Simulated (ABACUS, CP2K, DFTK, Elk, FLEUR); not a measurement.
Equation of state of GaAs under PBEsol

The structure is cubic, space group F-43m (No. 216). The conventional cell has a = 5.654 Å, b = 5.654 Å, c = 5.654 Å, α = 90.00°, β = 90.00°, γ = 90.00°. As (site symmetry -43m) has 4 Ga at 2.45 Å as nearest neighbours. Ga (site symmetry -43m) has 4 As at 2.45 Å as nearest neighbours.

The cell was scaled at fixed shape and fractions and run with CP2K, POTENTIAL_UZH As GTH-PBE-q5, Ga GTH-PBE-q13; TZVP-MOLOPT-PBE-GTH basis; PBEsol, k mesh 8 × 8 × 8 on the cell of 2 atoms, fermi-dirac occupations of 0.0259 eV, no spin polarisation, no spin-orbit coupling. The potentials were made for PBE. Energies are those that the program minimises, any entropy of the smearing included.

```tsv
V (Å³/atom)	energy over the lowest row (meV/atom)
21.2342	38.02
21.6860	21.18
22.1378	?
22.5896	2.69
23.0414	0.00
23.4932	1.05
23.9450	5.33
```

Problem. Fit the third-order Birch-Murnaghan form, give V0, B0 and B′, and predict the energy left open.

Solution. With y = (V0/V)^(2/3), E = E0 + (9 V0 B0/16) [(y - 1)³ B′ + (y - 1)² (6 - 4y)]. Least squares through the rows shown give V0 = 23.1363 Å³/atom, E0 = -0.07 meV, B0 = 65.75 GPa (1 eV/Å³ = 160.218 GPa) and B′ = 5.00, with a largest miss of 0.02 meV. At V = 22.1378 the form with these constants gives 9.59 meV; the run gave 9.58 meV an atom. Other set-ups at this level, from all their volumes (Å³/atom, GPa): ABACUS, PseudoDojo NC SR 0.4.1 PBEsol standard, plane waves: V0 22.677, B0 68.84; DFTK, PseudoDojo SR PBEsol 0.4.1 standard (PBEsol): V0 22.678, B0 68.84; Elk, all-electron APW+lo, large basis: V0 22.657, B0 68.89; FLEUR, all-electron, FLAPW: V0 22.651, B0 68.96. Measured volume: 22.58 Å³/atom at 298 K (a printed reference work), so the fit lies +2.5 % from it. The runs are for a static lattice.

Wall times with 2 atoms in the input, where recorded: PBEsol equation of state in CP2K, 3.2 min on one thread. The hosts were shared, so the times are rough.
